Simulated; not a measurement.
Energy landscape near a CaC2 structure

Theory: DFT PBEsol, scalar-relativistic, plane waves, PAW.

Cutoff 420 eV; k points 10×10×10 on the computed 3-atom cell (Γ-centred); Gaussian smearing, width 0.02 eV; no spin polarisation.

Reference cell:

```
Ca C
1.0
    -1.93430    1.93430    3.20211
     1.93430   -1.93430    3.20211
     1.93430    1.93430   -3.20211
Ca C
1 2
Direct
  0.00000 0.00000 0.00000
  0.59789 0.59789 0.00000
  0.40211 0.40211 0.00000
```

Each variant moves atoms of this cell by the vectors given, if any (Å), and then applies a symmetric strain (tensor components, Cartesian axes). The reference cell isn't relaxed at this level. Energies are per atom at zero smearing, counted from the lowest variant. Pressure is positive in compression.

1. strain (xx yy zz yz xz xy, %) -2.73 -2.73 -1.23 0.00 0.00 0.00; moves: C2 (0.000, 0.000, 0.073); C3 (0.000, 0.000, -0.073)
2. strain (xx yy zz yz xz xy, %) 1.13 3.27 3.69 -1.99 -2.00 -0.98; moves: Ca1 (0.002, 0.018, 0.047); C2 (-0.012, 0.040, 0.007); C3 (0.009, -0.058, -0.054)
3. strain (xx yy zz yz xz xy, %) -1.20 -4.53 -2.98 -2.00 1.94 -1.70; moves: Ca1 (-0.028, 0.018, 0.005); C2 (0.009, 0.005, 0.014); C3 (0.020, -0.023, -0.019)
4. strain (xx yy zz yz xz xy, %) 3.07 3.07 0.07 0.00 0.00 0.00; moves: C2 (0.000, 0.000, 0.306); C3 (0.000, 0.000, -0.306)
5. strain (xx yy zz yz xz xy, %) 1.06 7.87 2.69 0.00 0.00 2.69; moves: Ca1 (0.026, 0.011, 0.000); C2 (-0.013, -0.005, 0.027); C3 (-0.013, -0.005, -0.027)
6. strain (xx yy zz yz xz xy, %) 3.36 1.23 5.10 0.00 0.00 0.00; moves: Ca1 (0.000, 0.000, -0.046); C2 (0.000, 0.000, -0.038); C3 (0.000, 0.000, 0.085)

```tsv
variant	ΔE (meV/atom)	P (GPa)	largest force (eV/Å)	gap on mesh (eV)	space group
1	?	?	?	?	?
2	?	?	?	?	?
3	0.0	5.04	0.75	0.89	P1
4	1597.9	-14.34	8.14	0	I4/mmm
5	111.3	-11.92	4.56	1.32	Cm
6	127.6	1.53	7.32	1.69	Imm2
```

Problem. Give the withheld rows.

Solution.
```
variant  ΔE (meV/atom) P (GPa) largest force (eV/Å) gap on mesh (eV) space group
      1          140.3    -7.24                  6.64              0.41       I4/mmm
      2          131.7   -12.61                  5.57              1.07           P1
```

The smearing is narrow for a metal on this mesh.

Timing: 6 timed runs behind this (PBEsol single point; inputs of 3 atoms) took 7.2 to 44 s of wall time each (median 30 s), on one thread (processor not recorded). Launch command: `dft run input.yaml --threads 1 --pin off --max-ram 1331MiB --backend cpu --events-out ev --progress --plain --runs-dir out`. The program was a development build.
